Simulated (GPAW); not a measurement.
Runs of GPAW 26.7.0 on TaGe2. Symmetry: P6_222, No. 180, hexagonal system. The conventional cell has a = 4.975 Å, b = 4.975 Å, c = 6.742 Å, α = 90.00°, β = 90.00°, γ = 120.00°. Around Ta (site symmetry 222) lie 10 Ge at 2.67 to 2.90 Å. Ge (site symmetry 2) has 5 Ge at 2.65 to 2.90 Å and 5 Ta at 2.67 to 2.90 Å as nearest neighbours. The cell is a database's computed one.

```tsv
task	level	potentials or basis	k mesh	band path	band points	mesh quality	pressure (GPa)	largest force (eV/Å)
band structure	r2SCAN	GPAW PAW data sets (gpaw-data 1.2.1), pw	4 × 4 × 3	GMKGALHA,LM,KH	100	coarse	(a)	(b)
band structure	PBEsol	PAW data sets generated in the run's folder for this functional, pw	4 × 4 × 3	GMKGALHA,LM,KH	100	coarse	-2.1	-
single point	PBEsol	PAW data sets generated in the run's folder for this functional, pw	6 × 6 × 4	-	-	not flagged	-2.2	0.06
band structure	LDA	the program's PAW data sets (release 1.2.1) made for this functional, pw	4 × 4 × 3	GMKGALHA,LM,KH	100	coarse	-5.9	0.04
```

Alike in all rows: no spin polarisation; cell as given; cutoff (eV) 600; smearing fermi-dirac 0.05 eV.

Estimate the missing entries.

(a) -0.1; (b) 0.08.

Caveats: some runs use coarse meshes; the PAW data sets were made with another functional, which shifts forces and pressure a little (some runs).

Not every run made on this cell is shown here.

Wall time of the runs with 9 atoms in the input: PBEsol single point, 2.4 min; PBEsol band structure, 5.4 min; LDA band structure, 5.4 min; r2SCAN band structure, 28 min. They ran on one thread of Arm Neoverse V1 or Intel Xeon 6975P-C (Granite Rapids). This isn't a like-for-like benchmark. The hosts were shared with other jobs, which can slow a run.
